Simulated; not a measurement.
**EuBrO**

```
Eu Br O
1.0
     3.92400    0.00000    0.00000
     0.00000    3.92400    0.00000
     0.00000    0.00000    8.01500
Eu Br O
2 2 2
Direct
  0.00000 0.50000 0.14500
  0.50000 0.00000 0.85500
  0.00000 0.50000 0.66000
  0.50000 0.00000 0.34000
  0.00000 0.00000 0.00000
  0.50000 0.50000 0.00000
```

Atom numbers follow the list: Eu1, Eu2, Br3, Br4, O5, O6.

The conventional cell has a = 3.924 Å, b = 3.924 Å, c = 8.015 Å, α = 90.00°, β = 90.00°, γ = 90.00°. Eu (atom 1) is surrounded by 4 O at 2.28 Å. Br (atom 3) is surrounded by 4 Eu at 3.18 Å and 4 O at 3.36 Å. O (atom 5) has 4 Eu at 2.28 Å as nearest neighbours.

The cell is COD entry 1542171, as deposited and not checked against the literature; nothing was relaxed.

Semilocal functionals without a Hubbard term describe localised f shells poorly; where the shell is localised, the real material differs.

The magnetic state is the one reached from the start moments; no search over orders was made, so it needn't be the ground state.

Spin–orbit coupling is left out, though it moves levels of the heavy atoms by tenths of an eV or more.

Methods: DFT, PBE, all-electron LAPW, scalar-relativistic; DFT, PBE, PAW with the program's default frozen-core files, scalar-relativistic.

For LAPW: a Γ-centred 8×8×4 k mesh, Fermi–Dirac smearing of 0.08 eV, basis error target 0.5 meV/atom, spin-polarised from start moments Eu1 7, Eu2 7 μB. PAW takes a cutoff of 420 eV at this cell. The runs share mesh, smearing and spin set-up. Values come from LAPW unless marked.

- Löwdin charges (with 0.16 e of the cell spilling out of the atomic basis, so their sizes and signs hang on that basis): Eu1 0.65, Br3 -0.12, O5 -0.45 e
- Pressure at this cell: 3.29 GPa
- Density of states at the Fermi level (0.2 eV bin): 11.44 states/eV per cell
- Largest force: 0.0145 Ry/bohr on Eu1
- Moment of the cell: 12.00 μB
- Stress xx, yy, zz (compression positive): 3.14, 3.14, 3.59 GPa
- Volume per atom: 138.8 bohr³

Give the computed value. Bader charges (from the PAW run).

Eu1 +1.90, Br3 -0.69, O5 -1.20 e.

Moments in the spheres: what does the calculation give?

Eu1 6.17, Br3 -0.05, O5 -0.19 μB.

Give the computed value. Band gap.

None at this level of theory (metallic, semimetallic, or a small gap that the functional closes).

Of two timed runs behind this (inputs of 6 atoms), the shorter took 3.2 min of wall time and the longer 10 min, on 2 threads (processor not recorded). The program was a development build.
